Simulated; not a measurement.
# TlNi2S2 (element-swapped structure): how the settings move a single-point run

Aim: see which settings change the result for TlNi2S2 (element-swapped structure), by how much, and at what cost.

Computed with an electronic-structure code (reference: DFT PBE, plane waves, PAW, scalar-relativistic, no spin polarisation, unless a step's input says otherwise).

1 further run of the same task is left out (it didn't finish).

**Experimental background.**

Powder X-ray diffraction on ground self-flux crystals gives a = 3.79 Å and c = 12.77 Å at room temperature [1]. Thermal expansion and zero-point motion make these larger than the static lattice constants.

Electrical transport on self-flux single crystals shows a metal, with resistivities at 300 K of 68 μΩ cm in the ab plane and 92 μΩ cm along c [1]. The source calls this anisotropy rather small for a layered compound [1]. The resistivity drops abruptly to zero at a superconducting transition at 2.3 K, which a large diamagnetic signal and a jump in the specific heat confirm [1].

Specific heat in the normal state, reached by applying 1 T, was fitted below 6 K with a linear electronic term and lattice terms in T³ and T⁵. The electronic coefficient is 30.57 mJ/(mol K²), and the Debye temperature is given as 197 K [1]; the fitted T³ coefficient, taken with five atoms per formula unit, implies a value about 4% higher. The source infers heavy electrons, with an effective mass of 14–20 electron masses [1]. Electron–phonon coupling raises the measured electronic coefficient above that from a bare band density of states.

Sources

[1] "Superconductivity and Disorder Effect in TlNi$_2$Se$_{2-x}$S$_x$ crystals" (2013, arXiv:1305.1033)

This is context; the session makes no direct comparison.

### 1 Starting point

Symmetry: I4/mmm, No. 139, tetragonal system. The conventional cell has a = 3.726 Å, b = 3.726 Å, c = 12.905 Å, α = 90.00°, β = 90.00°, γ = 90.00°. S (site symmetry 4mm) is surrounded by 4 Ni at 2.25 Å. Tl (site symmetry 4/mmm) has 8 S at 3.29 Å and 8 Ni at 3.73 Å and 4 Tl at 3.73 Å as nearest neighbours. Ni (site symmetry -4m2) is surrounded by 4 S at 2.25 Å.

Structure file:

```
S Tl Ni
1.0
     0.00000    3.72635    0.00000
     3.72635    0.00000    0.00000
     1.86317    1.86317   -6.45263
S Tl Ni
2 1 2
Direct
  0.34740 0.34740 0.30520
  0.65260 0.65260 0.69480
  0.00000 0.00000 0.00000
  0.75000 0.25000 0.50000
  0.25000 0.75000 0.50000
```

### 2 The reference run

input.yaml reads:

```yaml
crystal:
  lattice:
    - [0.0, 3.726346, 0.0]
    - [3.726346, 0.0, 0.0]
    - [1.863173, 1.863173, -6.452625]
  atoms:
    - { symbol: S, position: [0.3474, 0.3474, 0.3052] }
    - { symbol: S, position: [0.6526, 0.6526, 0.6948] }
    - { symbol: Tl, position: [0.0, 0.0, 0.0] }
    - { symbol: Ni, position: [0.75, 0.25, 0.5] }
    - { symbol: Ni, position: [0.25, 0.75, 0.5] }
  symmetry: { tolerance: 0.0003 }
kpoints:
  mp_grid: { grid: [5, 5, 5], shift: [0, 0, 0] }
magnetization:
  spin_polarized: false
scf:
  occupations: { method: cold, width: 0.084 }
hamiltonian:
  pseudopotentials: { kind: paw }
  xc: pbe
basis:
  ecutwfc: 420
output:
  forces: true
  stress: true
  eigenvalues: true
  write_density: true
  write_potential: true
  elf: true
  volumetric_format: npy
```

Run with:

```bash
> dft run input.yaml --threads 1 --pin off --max-ram 2560MiB --backend cpu --events-out ev --progress --plain --runs-dir out
```

Standard output (excerpt; [...] marks lines left out):

```text
Warning: RAYON_NUM_THREADS=1 ignored (pool sized by the plan → 1); use --threads N
[...]
Pseudopotentials: kind: paw
Pseudopotential: S, paw, valence charge 6, recommended cutoff 420 eV (normal), S.paw
Pseudopotential: Tl, paw, valence charge 13, recommended cutoff 420 eV (normal), Tl.paw
Pseudopotential: Ni, paw, valence charge 18, recommended cutoff 420 eV (normal), Ni.paw
Functional definition: PBE
[...]
Crystal: 5 atoms, lattice volume = 89.599 Å³
Basis set: ecut = 420 eV, 1729 PW (Γ), exchange–correlation on 50×50×96 points (8 copies of the dense FFT grid, shifted against one another)
Bands: 37, of which v1, the nominal top of the filled ones, is band 31 counted from 1 (30 counted from 0)
Symmetry: 16 space group operations
Space group: I4/mmm (ITA 139), of the structure as read, at distance tolerance 1.3e-3 Å
k-points: 18 of 125
[...]
SCF iter   1: F=—  HF=-24929.334987 eV  |F-HF|=—  |Δ(HF+E_count)|=         —  Δρ=2.74e-3  dr2=4.16e-3  ethr=1.77e-3  ⟨swp⟩=5.8  Hψ=2600  notcnv=0
[...]
SCF iter   7: F=-24929.335133 eV  HF=-24929.335133 eV  |F-HF|=1.03e-8  |Δ(HF+E_count)|=   6.56e-8  S|Δr|=    0.00e0  Δρ=4.51e-6  dr2=1.63e-8  ethr=1.64e-10  ⟨swp⟩=10.0  Hψ=4660  notcnv=0
[...]
SCF converged after 7 iterations
Stability not checked: this state was not tested for a lower state beside it, because cold or Methfessel-Paxton smearing, or corrected tetrahedra, fill the levels in a way that the test cannot read (fill_not_monotonic; see scf.lower_state_search)
Free energy (F): -24929.335133 eV
[...]
E sigma→0 (E₀):  -24929.332009 eV
Entropy (-TS):   -0.009373 eV (-1.875 meV/atom)
Fermi energy:    10.924849 eV
[...]
--- Forces (eV/Å), atoms counted from 1 ---
  atom   1  S      0.00000000     0.00000000    -0.10145442
  atom   2  S      0.00000000     0.00000000     0.10145442
  atom   3  Tl    -0.00000000     0.00000000     0.00000000
  atom   4  Ni     0.00000000     0.00000000     0.00000000
  atom   5  Ni     0.00000000     0.00000000     0.00000000
[...]
--- Stress (GPa, compression-positive) ---
        1.758029       0.000000       0.000000
        0.000000       1.758029       0.000000
        0.000000       0.000000       1.377562
  P = ⅓ Tr σ = 1.6312 GPa (16.312 kbar)
--- Band table (eV; the first three rows and the last of 18) ---
[...]
```

Wall time 3.1 s (1 thread of AMD EPYC 7R13 (Zen 3), shared host); peak memory 0.42 GiB.

### 3 Variant: scf.algorithm density_mixing

input.yaml: that of step 2 with these lines changed.

```diff
@@ -18,2 +18,3 @@
   occupations: { method: cold, width: 0.084 }
+  algorithm: density_mixing
 hamiltonian:
@@ -27,5 +28 @@
   eigenvalues: true
-  write_density: true
-  write_potential: true
-  elf: true
-  volumetric_format: npy
```

Run with:

```bash
> dft run input.yaml --threads 1 --pin off --max-ram 2560MiB --backend cpu --events-out ev --progress --plain --runs-dir out
```

Standard output (excerpt; [...] marks lines left out):

```text
Warning: RAYON_NUM_THREADS=1 ignored (pool sized by the plan → 1); use --threads N
[...]
[... 5 set-up lines as earlier in the session ...]
[...]
Crystal: 5 atoms, lattice volume = 89.599 Å³
Basis set: ecut = 420 eV, 1729 PW (Γ), exchange–correlation on 50×50×96 points (8 copies of the dense FFT grid, shifted against one another)
Bands: 37, of which v1, the nominal top of the filled ones, is band 31 counted from 1 (30 counted from 0)
[... 2 set-up lines as earlier in the session ...]
k-points: 18 of 125
[...]
SCF converged after 7 iterations
Stability not checked: this state was not tested for a lower state beside it, because cold or Methfessel-Paxton smearing, or corrected tetrahedra, fill the levels in a way that the test cannot read (fill_not_monotonic; see scf.lower_state_search)
Free energy (F): -24929.335133 eV
[...]
E sigma→0 (E₀):  -24929.332009 eV
Entropy (-TS):   -0.009373 eV (-1.875 meV/atom)
Fermi energy:    10.924849 eV
[...]
--- Forces (eV/Å), atoms counted from 1 ---
  atom   1  S      0.00000000     0.00000000    -0.10145442
  atom   2  S      0.00000000     0.00000000     0.10145442
  atom   3  Tl    -0.00000000    -0.00000000     0.00000000
  atom   4  Ni     0.00000000     0.00000000     0.00000000
  atom   5  Ni     0.00000000     0.00000000    -0.00000000
[...]
--- Stress (GPa, compression-positive) ---
        1.758029       0.000000       0.000000
        0.000000       1.758029       0.000000
        0.000000       0.000000       1.377560
  P = ⅓ Tr σ = 1.6312 GPa (16.312 kbar)
--- Band table (eV; the first three rows and the last of 18) ---
[...]
```

Wall time 2.7 s (1 thread of AMD EPYC 7R13 (Zen 3), shared host); peak memory 0.41 GiB.

Energy and cycle count are those of the reference, so the change (solver) left the result and the number of cycles as they were.

### 4 Variant: xc revpbe, hubbard.sites [{species: Ni, l: d, u_eff: 2.0}], hubbard.double_counting fll

input.yaml: that of step 2 with these lines changed.

```diff
@@ -20,3 +20,4 @@
   pseudopotentials: { kind: paw }
-  xc: pbe
+  xc: revpbe
+  hubbard: { sites: [{ species: Ni, l: d, u_eff: 2.0 }], double_counting: fll }
 basis:
```

Run with:

```bash
> dft run input.yaml --threads 1 --pin off --max-ram 2560MiB --backend cpu --events-out ev --progress --plain --runs-dir out
```

Standard output (excerpt; [...] marks lines left out):

```text
Warning: RAYON_NUM_THREADS=1 ignored (pool sized by the plan → 1); use --threads N
S: projections on atomic orbitals take those of the free atom [Ne] 3s2 3p4, of charge +0.00 (hamiltonian.pseudopotentials.projection_atoms); the dataset's partial waves leave at most 1.6e-7 of an orbital's norm unspanned inside its sphere
Tl: projections on atomic orbitals take those of the free atom [Xe 4f14] 5d10 6s2 6p1, of charge +0.00 (hamiltonian.pseudopotentials.projection_atoms); the dataset's partial waves leave at most 3.0e-5 of an orbital's norm unspanned inside its sphere
Ni: projections on atomic orbitals take those of the free atom [Ne] 3s2 3p6 3d8 4s2, of charge +0.00 (hamiltonian.pseudopotentials.projection_atoms); the dataset's partial waves leave at most 1.6e-6 of an orbital's norm unspanned inside its sphere
[...]
[... 1 set-up line as earlier in the session ...]
[...]
SCF converged after 11 iterations
Stability not checked: this state was not tested for a lower state beside it, because cold or Methfessel-Paxton smearing, or corrected tetrahedra, fill the levels in a way that the test cannot read (fill_not_monotonic; see scf.lower_state_search)
Free energy (F): -24950.009542 eV
[...]
E sigma→0 (E₀):  -24950.005515 eV
Entropy (-TS):   -0.012083 eV (-2.417 meV/atom)
Fermi energy:    10.849859 eV
[...]
--- Forces (eV/Å), atoms counted from 1 ---
  atom   1  S      0.00000000     0.00000000    -0.03535866
  atom   2  S      0.00000000     0.00000000     0.03535866
  atom   3  Tl    -0.00000000    -0.00000000     0.00000000
  atom   4  Ni     0.00000000     0.00000000    -0.00000000
  atom   5  Ni     0.00000000     0.00000000    -0.00000000
[...]
--- Stress (GPa, compression-positive) ---
        3.888046       0.000000       0.000000
        0.000000       3.888046       0.000000
        0.000000       0.000000       2.956731
  P = ⅓ Tr σ = 3.5776 GPa (35.776 kbar)
--- Band table (eV; the first three rows and the last of 18) ---
[...]
Occupation matrices written to <dir>
```

It took 5.7 s on 1 thread of AMD EPYC 7R13 (Zen 3), shared host; peak memory 0.46 GiB.

A change of functional puts the total energy on another scale; the pressure goes from 1.6 to 3.6 GPa and the largest force goes from 0.10 to 0.04 eV/Å. The Hubbard U changed too. Cost: 11 SCF cycles against 7, 5.7 s against 3.1 s.

### 5 Changed: ecutwfc 700 eV

input.yaml: that of step 2 with these lines changed.

```diff
@@ -22,3 +22,3 @@
 basis:
-  ecutwfc: 420
+  ecutwfc: "700 eV"
 output:
@@ -27,5 +27 @@
   eigenvalues: true
-  write_density: true
-  write_potential: true
-  elf: true
-  volumetric_format: npy
```

Run with:

```bash
> dft run input.yaml --threads 1 --pin off --max-ram 2560MiB --backend cpu --events-out ev --progress --plain --runs-dir out
```

Standard output (excerpt; [...] marks lines left out):

```text
Warning: RAYON_NUM_THREADS=1 ignored (pool sized by the plan → 1); use --threads N
[...]
[... 5 set-up lines as earlier in the session ...]
[...]
Crystal: 5 atoms, lattice volume = 89.599 Å³
Basis set: ecut = 700 eV, 3711 PW (Γ), exchange–correlation on 72×72×128 points (8 copies of the dense FFT grid, shifted against one another)
Bands: 37, of which v1, the nominal top of the filled ones, is band 31 counted from 1 (30 counted from 0)
[... 2 set-up lines as earlier in the session ...]
k-points: 18 of 125
[...]
SCF converged after 7 iterations
Stability not checked: this state was not tested for a lower state beside it, because cold or Methfessel-Paxton smearing, or corrected tetrahedra, fill the levels in a way that the test cannot read (fill_not_monotonic; see scf.lower_state_search)
Free energy (F): -24929.343582 eV
[...]
E sigma→0 (E₀):  -24929.340455 eV
Entropy (-TS):   -0.009380 eV (-1.876 meV/atom)
Fermi energy:    10.923524 eV
[...]
--- Forces (eV/Å), atoms counted from 1 ---
  atom   1  S      0.00000000     0.00000000    -0.10235336
  atom   2  S      0.00000000     0.00000000     0.10235336
  atom   3  Tl    -0.00000000     0.00000000     0.00000000
  atom   4  Ni     0.00000000     0.00000000    -0.00000000
  atom   5  Ni     0.00000000     0.00000000     0.00000000
[...]
--- Stress (GPa, compression-positive) ---
        1.753926       0.000000       0.000000
        0.000000       1.753926       0.000000
        0.000000       0.000000       1.370300
  P = ⅓ Tr σ = 1.6261 GPa (16.261 kbar)
--- Band table (eV; the first three rows and the last of 18) ---
[...]
```

Run time: 4.6 s. Hardware: 1 thread of AMD EPYC 7R13 (Zen 3), shared host; peak memory 0.51 GiB.

Changing the cutoff moves the energy by -1.7 meV/atom. More plane waves (700 against 420 eV) lower the energy, so the reference carries about that much basis error.

### 6 All runs together

```tsv
run	ending	energy change	pressure (GPa)	gap (eV)	force (eV/Å)	cycles	time
reference	converged	0	1.6	0.00	0.10	7	3.1 s
1: scf.algorithm density_mixing	converged	0.0 meV/atom	1.6	0.00	0.10	7	2.7 s
2: xc revpbe, hubbard.sites [{species: Ni, l: d, u_eff: 2.0}], hubbard.double_counting fll	converged	not comparable	3.6	0.00	0.04	11	5.7 s
3: ecutwfc 700 eV	converged	-1.7 meV/atom	1.6	0.00	0.10	7	4.6 s
```

Times don't compare one to one where runs were asked for different outputs or read a saved state (see the inputs); cycles may leave out searches for a lower state.

Residual by cycle in the longest SCF loop of each run; runs are numbered as in the table. The quantity is the density residual dr2, in eV.

```tsv
cycle	reference	run 1	run 2	run 3
1	0.00416	0.00416	29.4	0.00428
2	9.0e-4	9.0e-4	16.8	9.7e-4
3	2.4e-4	2.4e-4	2.11	1.8e-4
4	2.3e-5	2.3e-5	0.237	2.8e-5
5	4.9e-6	4.9e-6	0.0636	7.7e-6
6	6.3e-7	6.3e-7	0.0821	5.7e-7
7	1.6e-8	1.6e-8	0.00784	2.5e-8
8	-	-	7.8e-5	-
9	-	-	3.1e-6	-
10	-	-	4.8e-7	-
11	-	-	5.4e-8	-
```

What this shows: Of the converged runs whose energies compare with the reference's, «ecutwfc 700 eV» moves the energy most (-1.7 meV/atom) and «scf.algorithm density_mixing» least (0.0 meV/atom). A changed U is a change of model: its shifts are not errors of convergence. The reference leaves spin out although Ni can carry a moment, so its state need not be the lowest.

Caveats on the reference run: its mesh is coarse for a cell with so small a gap or none; the structure is made up and not relaxed.
